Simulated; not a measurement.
Does relaxation matter for the field gradients of CaF2 with Li replacing Ca?

Start: a supercell of CaF2 (fluorite type, Fm-3m) built from a computed structure from the Materials Project (it need not be an observed phase), with all atoms left at the host's positions.

```cif
data_LiCa7F16
_symmetry_space_group_name_H-M 'Fm-3m'
_symmetry_Int_Tables_number 225
_cell_length_a 11.0321
_cell_length_b 11.0321
_cell_length_c 11.0321
_cell_angle_alpha 90.000
_cell_angle_beta 90.000
_cell_angle_gamma 90.000
loop_
_atom_site_label
_atom_site_type_symbol
_atom_site_symmetry_multiplicity
_atom_site_Wyckoff_symbol
_atom_site_fract_x
_atom_site_fract_y
_atom_site_fract_z
Li Li 4 a 0.0000 0.0000 0.0000
Ca2 Ca 24 d 0.2500 0.2500 0.0000
Ca8 Ca 4 b 0.5000 0.5000 0.5000
F9 F 32 f 0.3750 0.3750 0.3750
F12 F 32 f 0.8750 0.6250 0.6250
```

One atom of each set is listed; the run and its k-mesh use a cell of 24 atoms with edges of 7.80, 7.80, 7.80 Å.

Computed with an electronic-structure code: DFT, PBE, plane waves and PAW, scalar-relativistic, 420 eV cutoff, Γ-centred 3×3×3 k-points, Fermi–Dirac smearing 0.01 eV, cell charge -1.

The largest force at the start is 0.31 eV/Å. Relaxing the ions at fixed cell moves them by 0.061 Å at most (atom 16, F) and 0.040 Å rms. End positions:

Li (0.0000, 0.0000, 0.0000)
Ca2 (0.2500, 0.2500, 0.0000)
Ca8 (0.5000, 0.5000, 0.5000)
F9 (0.3767, 0.3767, 0.3767)
F12 (0.8718, 0.6282, 0.6282)

```tsv
site	moved (Å)	first shell before	first shell after	V_zz before (10²¹ V/m²)	η before
Li	0.000	8 F at 2.39 Å	8 F at 2.45 Å	0.00	–
Ca2	0.000	8 F at 2.39 Å	8 F at 2.37–2.40 Å	-0.73	0.83
F9	0.032	4 Ca at 2.39 Å	4 Ca at 2.36–2.40 Å	0.19	0.00
F12	0.061	3 Ca at 2.39 Å, 1 Li at 2.39 Å	3 Ca at 2.37 Å, 1 Li at 2.45 Å	-0.62	0.00
```

**Question.** What are V_zz and η after the relaxation?

**Answer.** 

| site | V_zz after | η after | change of V_zz |
| --- | --- | --- | --- |
| Li | 0.00 | – | 0.00 |
| Ca2 | 0.77 | 0.57 | – |
| F9 | -0.088 | 0.00 | -0.28 |
| F12 | -0.57 | 0.00 | +0.05 |

The largest change of V_zz along a kept axis is on F9, from 0.19 to -0.088. In per cent, |V_zz| changes by -8 on F (all sites that start above 0.5, bar those whose gradient vanishes or changes sign or whose main axis turns by over 40°). V_zz changes sign on F9 (same axis). On Ca2 the largest principal value lies along another axis in the second run, so the two V_zz can't be compared directly. Other sites without a gradient aren't listed.

The defect repeats with the cell of 24 atoms, so it feels its images: sites between two images don't show the values beside a lone defect, and zeros or small values of η there can come from the images' arrangement. A uniform background compensates the cell's charge.
Before: The neighbours have not yet relaxed around the defect (largest force 0.31 eV/Å), so a real crystal will differ.
After: The relaxation keeps the site symmetry m-3m of the start, so the impurity can't leave its site; a start off the site could end lower.

Time and hardware: of two timed runs behind this (inputs of 24 atoms), the shorter took 18 s of wall time and the longer 30 s, on one thread of Arm Neoverse V2. Launch command: `dft run input.yaml --threads 1 --pin off --max-ram 2560MiB --backend cpu --events-out ev --progress --plain --runs-dir out`. The machines were shared, and the program was a development build.
